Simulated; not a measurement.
# A series in volume scale on TiAu

Results calculated with an electronic-structure code, not measured. Free energy against uniform scaling of the volume at fixed shape and fractions; periodic cell, basis, potentials, k mesh and filling as listed.

The cell before it is scaled or strained (space group Pm-3m, No. 221):
```
CELL_PARAMETERS angstrom
3.25400 0.00000 0.00000
0.00000 3.25400 0.00000
0.00000 0.00000 3.25400
ATOMIC_POSITIONS crystal
Ti 0.50000 0.50000 0.50000
Au 0.00000 0.00000 0.00000
```

Settings of every row: functional PBE; dispersion D3(BJ)+ATM; potentials PAW; wave cutoff 470 eV; density cutoff 1880 eV; k mesh 7x7x7; k shift 0x0x0; occupations fermi dirac; smearing width 0.1 eV; spin none.

Limits: coarse k mesh, up to 40 meV an atom off; no spin-orbit coupling, which can matter with elements this heavy.

```
row  volume scale  V (Å³/atom)  pressure (GPa)  energy above lowest point (meV/atom)
  1          0.94       16.194            6.86                                  13.8
  2          0.96       16.538            3.14                                   3.1
  3          0.98       16.883           -0.18                                     0
  4             1       17.228               ?                                     ?
  5          1.02       17.572           -5.74                                  13.2
  6          1.04       17.917           -8.06                                  28.1
  7          1.06       18.261          -10.11                                  47.7
```

Question: what pressure and energy above lowest point should row 4 give?

Worked fit of pressure. Take u = (V_r/V)^(2/3) − 1 with V_r = 17.227 Å³ an atom, which is twice the finite (Eulerian) strain; such expansions in the strain, on which the Birch-Murnaghan equation of state is built, carry the rest volume and the bulk modulus. The shown rows have u = 0.04209, 0.02759, 0.01354, -0.01313, -0.02584, -0.03811. Least squares give pressure = −3.121 + 208.09 × u + 668.3 × u² + 524 × u³ GPa; a parabola predicts inner rows, each left out in turn, worse (root mean square 0.012 against 0.0013 GPa). All shown rows lie on it to the printed digit. The pressure vanishes at u = 0.0143, or V = 16.86 Å³ an atom, and there the bulk modulus at fixed shape and fractions is B = −V dP/dV = (2/3)(1 + u) dP/du = 154 GPa. The withheld row has u = -4e-05, so the fit gives −3.121 + 208.09 × (-4e-05) + 668.3 × (-4e-05)² + 524 × (-4e-05)³ = -3.13 GPa.

The calculation gave -3.12 GPa. The fit lies 0.01 GPa (0.059 % of the column's range) below it, one unit of the last digit.

Worked fit of energy above lowest point. Take u = (V_r/V)^(2/3) − 1 with V_r = 17.227 Å³ an atom, which is twice the finite (Eulerian) strain; such expansions in the strain, on which the Birch-Murnaghan equation of state is built, carry the rest volume and the bulk modulus. The shown rows have u = 0.04209, 0.02759, 0.01354, -0.01313, -0.02584, -0.03811. Least squares give energy above lowest point = 3.59 − 503.4 × u + 17422 × u² + 7047 × u³ meV/atom; a parabola predicts inner rows, each left out in turn, worse (root mean square 0.16 against 0.025 meV/atom). All shown rows lie on it to the printed digit. Its lowest point lies at u = 0.0143, or V = 16.86 Å³ an atom, and the curvature there gives the bulk modulus at fixed shape and fractions, B = (4/9)(1 + u)² E″(u)/V = 154 GPa. The withheld row has u = -4e-05, so the fit gives 3.59 − 503.4 × (-4e-05) + 17422 × (-4e-05)² + 7047 × (-4e-05)³ = 3.6 meV/atom.

The calculation gave 3.6 meV/atom. The fit meets it to the printed digit.

Cost: 7 timed runs behind this (inputs of 2 atoms) took 0.74 to 1 s of wall time each (median 0.81 s), on one thread (processor not recorded). The program was a development build.
